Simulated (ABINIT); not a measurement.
Mn3Si, 4 atoms in the cell. The typed cell holds 4 atoms: a = 2.791 Å, b = 2.791 Å, c = 5.684 Å, α = 90.00°, β = 90.00°, γ = 90.00°. The cell comes from a database or a generator and needn't be the stable form of this composition.

| Item | Value |
| --- | --- |
| Program | ABINIT 10.8.3 (patched build) |
| Task | Hubbard U by linear response |
| Functional | PBEsol |
| Potentials or basis | JTH PAW PBE v2.0 |
| Cutoff | 599 eV |
| k mesh | 5 × 5 × 2 |
| Occupations | fermi-dirac, width 0.1 eV |
| Spin | collinear spin, ferromagnetic start |
| Starting moments | [4.0, 4.0, 4.0, 0.0] μB |
| Hubbard terms | Mn d U = 0 eV |
| Double counting (usepawu) | 1 |
| Occupation projector (dmatpuopt) | 3 |
| Perturbed atom | 1 |
| Perturbed element | Mn |
| Parameter computed | U |
| Potential shifts (eV) | [-0.15, -0.05, 0.05, 0.15] |
| Fine-grid cutoff | 1197.3 eV |

Potentials or basis: JTH PAW PBE v2.0.

Run with:

```sh
$ abinit gs.abi > log 2>&1
$ ln -s gso_WFK runi_DS1_WFK
$ ln -s gso_WFK runi_DS2_WFK
$ ln -s gso_WFK runi_DS3_WFK
$ ln -s gso_WFK runi_DS4_WFK
$ abinit run.abi > log 2>&1
$ lruj runo_DS1_LRUJ.nc runo_DS2_LRUJ.nc runo_DS3_LRUJ.nc runo_DS4_LRUJ.nc > lruj.log 2>&1
```

Hardware: 1 thread of AMD EPYC 9R45 96-Core Processor (Zen 5), with other jobs on the host.

Task: How long does it take, and how much memory?

Result: Wall time 9.7 min on 1 thread of AMD EPYC 9R45 96-Core Processor (Zen 5), with other jobs on the host, peak memory 0.2 GiB. Counts: scf iterations 119, mpi ranks 1, k points 26, bands 33, plane waves 1484.
